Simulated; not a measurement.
Input and command of a calculation (plane waves; scalar-relativistic PAW potentials unless the input names others):

```yaml
crystal:
  lattice:
    - [3.1393031775, -1.48e-08, 0.0004017456]
    - [-1.5696516016, 2.7187163241, 0.0]
    - [12.5557903482, 7.2490889375, 20.2101358844]
  atoms:
    - { symbol: C, position: [0.1984722082, 0.5992361041, 0.0253585025] }
    - { symbol: Ta, position: [0.1929748345, 0.0964874172, 0.0888832946] }
    - { symbol: C, position: [0.1861392062, 0.5930696031, 0.1527034463] }
    - { symbol: Ta, position: [0.181045801, 0.0905229005, 0.2161308886] }
    - { symbol: C, position: [0.1759442405, 0.5879721202, 0.2795649895] }
    - { symbol: Ta, position: [0.1691003927, 0.0845501963, 0.3433897463] }
    - { symbol: C, position: [0.1636093887, 0.5818046943, 0.4069098111] }
    - { symbol: Ta, position: [0.1768136485, 0.0884068242, 0.4669374643] }
    - { symbol: "N", position: [0.1571860862, 0.5785930431, 0.5330650292] }
    - { symbol: Ta, position: [0.1643499252, 0.0821749626, 0.5942301168] }
    - { symbol: "N", position: [0.1705671693, 0.5852835847, 0.6555851269] }
    - { symbol: Ta, position: [0.1809655178, 0.0904827589, 0.7161462155] }
    - { symbol: "N", position: [0.1914201387, 0.5957100694, 0.776698306] }
    - { symbol: Ta, position: [0.1976718536, 0.0988359268, 0.8380473156] }
    - { symbol: "N", position: [0.2048184391, 0.6024092196, 0.8992153886] }
    - { symbol: Ta, position: [0.185251797, 0.0926258985, 0.9653336536] }
basis:
  ecutwfc: 420
kpoints:
  mp_grid: { grid: [12, 12, 2] }
hamiltonian:
  xc: pbesol
  pseudopotentials: { kind: nc }
scf:
  occupations: { method: gaussian, width: 0.1 }
  max_iter: 50
output:
  forces: true
  eigenvalues: true
  stress: true
magnetization:
  spin_polarized: true
  spin_orbit: true
```

```bash
dft run input.yaml --threads 2 --pin off --max-ram 5120MiB --backend cpu --events-out ev --progress --plain --runs-dir out
```

Question: What is wrong with this input?

Answer: The program refuses it, because of spin-orbit coupling on scalar files and without noncollinear: true (magnetization: not typed → {"spin_polarized": true, "spin_orbit": true}; hamiltonian.pseudopotentials: not typed → {"kind": "nc"}). Without those keys it is accepted.

Abridged log:
```
Error: 2 input errors — fix all and re-run
  1. inconsistent input (magnetization.spin_orbit, magnetization.noncollinear): true requires noncollinear: true — spin–orbit coupling acts on 2-spinor wavefunctions; set both flags
  2. inconsistent input (magnetization.spin_orbit, hamiltonian.pseudopotentials.kind): true requires a fully-relativistic hamiltonian.pseudopotentials.kind (nc_fr or paw_fr), or kind: all_electron without datasets and paw, which then solves Dirac's equation on LAPW. paw_fr resolves this project's PAW files (source: dft) by j as it reads them
```